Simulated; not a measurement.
# NbP2: how the energy converges with the cutoff

NbP2, C2/m, a = 8.888 Å, b = 3.304 Å, c = 7.578 Å, β = 119.1°. The structure is a Materials Project entry; whether it is the stable form wasn't checked. The program: PBEsol, PAW, cutoff varied, Γ-centred 12×12×6 mesh on 6 atoms, Gaussian smearing 0.10 eV; no spin polarisation. Single points at one geometry, the cutoff alone changed; ΔE is the energy at zero smearing over the run at 850 eV (runs within 0.3 meV/atom of it are left out). The runs up to 380 eV lie under the cutoff recommended for these PAW datasets.

| cutoff (eV) | ΔE (meV/atom) |
| --- | --- |
| 150 | ? |
| 200 | 1204.27 |
| 250 | 244.21 |
| 300 | 39.21 |
| 350 | 5.53 |
| 380 | 1.76 |
| 420 | 0.57 |
| 460 | 0.34 |

**Question.** Assume ΔE falls exponentially with the cutoff, fit y = ln ΔE against x, the cutoff in eV, to the other rows, and predict the missing value.

**Answer.** y = 7.094, 5.498, 3.669, 1.710, 0.565, -0.562, -1.079. Means x = 337.1, y = 2.4136; Σ(Δx)² = 51743, ΣΔxΔy = -1721; the slope is their ratio. y = 13.63 − 0.03326 x, a factor of ten per 69 eV. At 150 eV this gives ΔE = 5658.99 meV/atom. The run gave 5119.28, a ratio of 1.11. Between neighbouring rows the decay runs from a factor of ten per 59 eV to one per 178 eV, so one exponential is only a rough guide. The fast fall gives way to a slow tail.

Cost: 12 of the runs behind this (PBEsol single point; inputs of 6 atoms) needed 13 s to 2.1 min of wall time each (median 43 s), on one thread of Arm Neoverse V2 or Intel Xeon Platinum 8259CL (Skylake/Cascade Lake). Launch command: `dft run input.yaml --threads 1 --pin off --max-ram 2560MiB --backend cpu --events-out ev --progress --plain --runs-dir out`. The hosts were shared, so the times are rough. The program was a development build.
